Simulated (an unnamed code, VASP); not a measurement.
This is a calculation of InAs for VASP 6.6.1.

File INCAR:

```
PREC     = Accurate       # precision mode
ENCUT    = 520            # plane-wave cutoff, eV
EDIFF    = 1E-7           # SCF threshold, eV
ISMEAR   = -1             # smearing method
SIGMA    = 0.05           # smearing width, eV
LREAL    = False          # projectors in reciprocal space
LASPH    = True           # aspherical terms in the spheres
NELM     = 80             # most SCF steps
ALGO     = Normal         # electronic algorithm
ISIF     = 2              # what is computed and relaxed
LWAVE    = False          # write WAVECAR
LCHARG   = False          # write CHGCAR
GGA      = PE             # functional
NBANDS   = 26             # bands
```

Contents of KPOINTS:

```
Automatic mesh
0
Gamma
  7 7 4
```

POSCAR

```
InAs
1.0
    4.2824632602      0.0000000000      0.0000000000
   -2.1412316301      3.7087219741      0.0000000000
    0.0000000000      0.0000000000      7.0412084043
In As
2 2
Direct
    0.3333333333      0.6666666667      0.0005881400
    0.6666666667      0.3333333333      0.5005881400
    0.3333333333      0.6666666667      0.3749118600
    0.6666666667      0.3333333333      0.8749118600
```

Potentials or basis: VASP PAW PBE potentials, release 64 (In_d, As).

Command:

```console
$ cat potpaw_PBE.64/In_d/POTCAR potpaw_PBE.64/As/POTCAR > POTCAR
$ mpirun -np 1 vasp_std > vasp.out
```

**Question.** Translate it to the unnamed code. Potentials there: unnamed-code PAW.

**Answer.** As run (the cutoff follows the program's own potentials):

The input input.yaml:

```yaml
crystal:
  lattice:
    - [4.2824632602, 0.0, 0.0]
    - [-2.1412316301, 3.7087219741, 0.0]
    - [0.0, 0.0, 7.0412084043]
  atoms:
    - { symbol: In, position: [0.3333333333, 0.6666666667, 0.00058814] }
    - { symbol: In, position: [0.6666666667, 0.3333333333, 0.50058814] }
    - { symbol: As, position: [0.3333333333, 0.6666666667, 0.37491186] }
    - { symbol: As, position: [0.6666666667, 0.3333333333, 0.87491186] }
hamiltonian:
  xc: pbe
  pseudopotentials: { kind: paw }
kpoints:
  mp_grid: { grid: [7, 7, 4] }
scf:
  occupations: { method: fermi_dirac, width: 0.05 }
output:
  forces: true
  stress: true
  eigenvalues: true
```

Potentials or basis: unnamed-code PAW.

Launch:

```console
$ dft run input.yaml --threads 1 --pin off --max-ram 3584MiB --backend cpu --events-out ev --progress --plain --runs-dir out
```

Both were run:

|  | VASP | unnamed code | unnamed code less VASP |
| --- | --- | --- | --- |
| gap on the k mesh at the Fermi level (eV) | none | none | - |
| pressure (GPa) | 3.2 | 3.2 | -0.07 |
| rms of the force components (eV/Å) | 0.008 | 0.008 | -0.0002 |

Atom by atom the forces differ by 0.000 eV/Å (rms over components). A gap of «none» marks a metal or a gap that the smearing closes. With one functional, cell and mesh, what is left measures potentials, basis and numerics. The two sets of potentials don't hold the same shells in valence.

Time and hardware:

|  | VASP | unnamed code |
| --- | --- | --- |
| wall time | not given | 7.4 s |
| run on | 1 core | 1 thread |
| processor | Intel Xeon Platinum 8559C (Emerald Rapids) | Intel Xeon at 2.3 GHz |
| launch command | `mpirun -np 1 vasp_std > vasp.out` | `dft run input.yaml --threads 1 --pin off --max-ram 3584MiB --backend cpu --events-out ev --progress --plain --runs-dir out` |

Each run was timed once on a shared host, so it is rough. A time includes anything else that the run computed. The unnamed code was a development build.
